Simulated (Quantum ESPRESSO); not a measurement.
## TiSe2 under changes of volume

One of the cells (21.671 Å³/atom); the others are scaled copies at fixed shape and fractional positions:

```xyz
3
Lattice="3.5360 0.0000 0.0000 -1.7680 3.0623 0.0000 0.0000 0.0000 6.0040" Properties=species:S:1:pos:R:3 pbc="T T T"
Se    1.7680    1.0208    4.4718
Se    0.0000    2.0415    1.5322
Ti    0.0000    0.0000    0.0000
```

```yaml
Program: Quantum ESPRESSO 7.5
Functional: PBE
Potentials_or_basis: SSSP 1.3 efficiency PBE
Cutoff: 748 eV
Density_cutoff: 5987 eV
k_mesh: 9 × 9 × 5
Occupations: fermi-dirac, width 0.05 eV
Spin: no spin polarisation
```

```tsv
volume (Å³/atom)	energy over the lowest point (meV/atom)	pressure (GPa)	largest force (eV/Å)
20.371	?	?	?
20.804	19.23	5.2	0.510
21.237	7.86	3.2	0.286
21.671	1.61	1.4	0.077
22.104	0.00	-0.2	0.117
22.538	2.57	-1.7	0.298
22.971	8.90	-3.0	0.466
```

**Question.** What does the run at 20.371 Å³/atom give?

**Answer.** Energy over the lowest point 36.30 meV/atom; pressure 7.4 GPa; largest force 0.751 eV/Å.

Worked out: A Birch-Murnaghan fit of order 3 (a polynomial in V^(-2/3)) to the other rows has its minimum at 22.05 Å³/atom with B0 = V·E''(V) = 80 GPa and B' = 4.2 at fixed shape and positions, which overstates the stiffness. It gives 36.29 meV/atom at 20.371 Å³/atom, against the run's 36.30, and -dE/dV = 7.4 GPa, against 7.4.

Energies are extrapolated to zero smearing.

Caveats: this functional lacks dispersion, which binds the layers, so the pressure and a relaxed spacing across them are unreliable.

Cost: 7 timed runs behind this (PBE single point; inputs of 3 atoms) took 65 to 91 s of wall time each (median 68 s), on one thread of Arm Neoverse V1. Launch command: `OMP_NUM_THREADS=1 pw.x -in pw.in > pw.out`. The hosts were shared, so the times are rough.
